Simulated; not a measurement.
Input of a run:

The input input.yaml:

```yaml
crystal:
  lattice:
    - [3.9692828316, 2.2916665113, 3.3349688208]
    - [-3.9692828316, 2.2916665113, 3.3349688208]
    - [0.0, -4.5833330226, 3.3349688208]
  atoms:
    - { symbol: Cs, position: [0.00130404, 0.00130404, 0.00130404] }
    - { symbol: Br, position: [0.50547246, 0.02866813, 0.50547246] }
    - { symbol: Br, position: [0.50547246, 0.50547246, 0.02866813] }
    - { symbol: Br, position: [0.02866813, 0.50547246, 0.50547246] }
    - { symbol: Ge, position: [0.47708291, 0.47708291, 0.47708291] }
hamiltonian:
  xc: pbesol
  pseudopotentials: { kind: paw }
kpoints:
  mp_grid: { grid: [5, 5, 5] }
scf:
  occupations: { method: fermi_dirac, width: 0.05 }
output:
  forces: true
  stress: true
  eigenvalues: true
relax:
  f_tol: 0.01
  max_steps: 40
  cell: { stress_tol: 0.05 }
```

Potentials or basis: built-in PAW.

Command:

```console
$ dft run input.yaml --threads 2 --pin off --max-ram 5632MiB --backend cpu --events-out ev --progress --plain --runs-dir out
```

Estimate the space group after relaxing (to 0.05 Å).

R3m (No. 160).

What does it give for the band gap on the k mesh?

2.01 eV, direct.

Predict the relaxed cell.

a = 5.486 Å, b = 5.486 Å, c = 5.486 Å, α = 89.70°, β = 89.70°, γ = 89.70°.

What does it give for the relaxed volume?

33.02 Å³/atom.

Forces in eV/Å, atoms in the order of the input:
```
Cs   0.000  0.000 -0.002
Br   0.000  0.000  0.000
Br   0.000  0.000  0.000
Br   0.000  0.000  0.000
Ge   0.000  0.000  0.003
```

Caveat: odd divisions of the mesh miss points on the zone boundary, where band edges often lie, so the gap on the mesh can be too wide; the plane-wave basis is chosen anew once the cell has moved, so the energies of steps on either side of that aren't comparable; spin-orbit coupling is left out, which moves the levels of the heavy elements; the PAW data sets come from PBE, with cores solved anew for the run's functional, which leaves a small shift of forces and pressure. As with any semilocal functional, this PBEsol gap is likely too small.

Time and hardware: a run of the PBEsol cell relaxation behind this (5 atoms in its input) needed 14 s of wall time on 2 threads of AMD EPYC 9R45 (Zen 5), with a peak memory of 0.53 GiB. The host was shared, so the time is rough. The program was a development build.
